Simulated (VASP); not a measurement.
TlCl:

```
Tl Cl
1.0
     0.00000    3.21955    3.21955
     3.21955    0.00000    3.21955
     3.21955    3.21955    0.00000
Tl Cl
1 1
Direct
  0.00000 0.00000 0.00000
  0.50000 0.50000 0.50000
```

The cell comes from a database or a generator and needn't be the stable form of this composition.

Base run:

- Program: VASP 6.6.1
- Functional: r2SCAN
- Potentials or basis: VASP PAW PBE potentials, release 64 (Tl_d, Cl)
- Cutoff: 520 eV
- k mesh: 7 × 7 × 7
- Occupations: fermi-dirac, width 0.05 eV
- Spin: no spin polarisation

Its results: band gap on the k mesh 3.03 eV, direct; pressure -0.1 GPa.

Problem. After a change of settings the same cell gave: band gap on the k mesh 2.91 eV, direct; pressure 0.6 GPa. Which change was it?
A. functional from r2SCAN to BLYP
B. functional from r2SCAN to RPBE
C. functional from r2SCAN to TPSS
D. functional from r2SCAN to PBE

Solution. C.

Caveats: the PAW data sets were made with another functional, which shifts forces and pressure a little; spin-orbit coupling is left out, which as a rule narrows the gap of such compounds by several tenths of an eV; the mesh misses the band edges, which the band path finds closer together.

Timing: 11 timed runs behind this (inputs of 2 atoms) took 50 s to 4.1 min of wall time each (median 53 s), on one MPI rank of Intel Xeon 6975P-C (Granite Rapids). Of these: PBEsol band structure, 53 s; RPBE band structure, 53 s; SCAN band structure, 3.4 min; TPSS band structure, 4.1 min. This isn't a like-for-like benchmark. The hosts were shared with other jobs, which can slow a run.
